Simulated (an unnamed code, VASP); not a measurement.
## SrTe in VASP and in the unnamed code

The input POSCAR:

```
SrTe
1.0
    4.0466210959      0.0000000000      0.0000000000
    0.0000000000      4.0466210959      0.0000000000
    0.0000000000      0.0000000000      4.0466210959
Sr Te
1 1
Direct
    0.0000000000      0.0000000000      0.0000000000
    0.5000000000      0.5000000000      0.5000000000
```

Contents of INCAR.step1:

```
  ALGO = Normal
  EDIFF = 1E-4
  ENCUT = 520
  GGA = PE
  ISMEAR = -1
  LASPH = True
  LCHARG = False
  LREAL = False
  LWAVE = True
  NBANDS = 15
  NELM = 80
  PREC = Accurate
  SIGMA = 0.01
```

File INCAR.step2:

```
  ALGO = Normal
  EDIFF = 1E-8
  ENCUT = 520
  ISIF = 2
  ISMEAR = -1
  ISTART = 1
  LASPH = True
  LCHARG = False
  LEFG = True
  LMIXTAU = True
  LREAL = False
  LWAVE = False
  METAGGA = R2SCAN
  NBANDS = 15
  NELM = 80
  PREC = Accurate
  SIGMA = 0.01
```

KPOINTS

```
k-points
0
Gamma
  6 6 6
```

Input for the unnamed code:

```yaml
crystal:
  lattice:
    - [4.0466210959, 0.0, 0.0]
    - [0.0, 4.0466210959, 0.0]
    - [0.0, 0.0, 4.0466210959]
  atoms:
    - { symbol: Sr, position: [0.0, 0.0, 0.0] }
    - { symbol: Te, position: [0.5, 0.5, 0.5] }
kpoints:
  mp_grid: { grid: [6, 6, 6] }
scf:
  occupations: { method: fermi_dirac, width: 0.01 }
hamiltonian:
  xc: r2scan
  pseudopotentials: { kind: paw }
output:
  forces: true
  stress: true
  eigenvalues: true
  efg: { contact_densities: true }
```

Change from the starting cell: volume scaled by 0.97, PAW files.

Alike in both runs: task electric field gradients; functional r2SCAN; k mesh 6 × 6 × 6; occupations fermi-dirac, width 0.01 eV; no spin polarisation.

```csv
,VASP,unnamed code
version,VASP 6.6.1,unnamed code
potentials or method,"VASP PAW PBE potentials, release 64 (Sr_sv, Te)","PAW with the unnamed code's default frozen-core files, scalar-relativistic"
plane-wave cutoff (eV),520,500
valence electrons in the cell,16,26
```

The unnamed code gave:

| Item | Value |
| --- | --- |
| gap on the k mesh at the Fermi level (eV) | 0.87 |
| pressure (GPa) | 0.9 |
| Vzz of the field gradient on the site that differs most (V/Å²) | 0.0 |

Which values does VASP return?

gap on the k mesh at the Fermi level (eV): 0.85; pressure (GPa): 1.1; Vzz of the field gradient on the site that differs most (V/Å²): 0.0.

With one functional, cell and mesh, what is left measures potentials, basis and numerics. The two sets of potentials don't hold the same shells in valence. The unnamed code warned: «gradients_without_spin_orbit».

Caveats: the PAW data sets were made with another functional, which shifts forces and pressure a little (VASP); spin-orbit coupling is left out, which moves the levels of the heavy elements. A k mesh can miss the band edges.
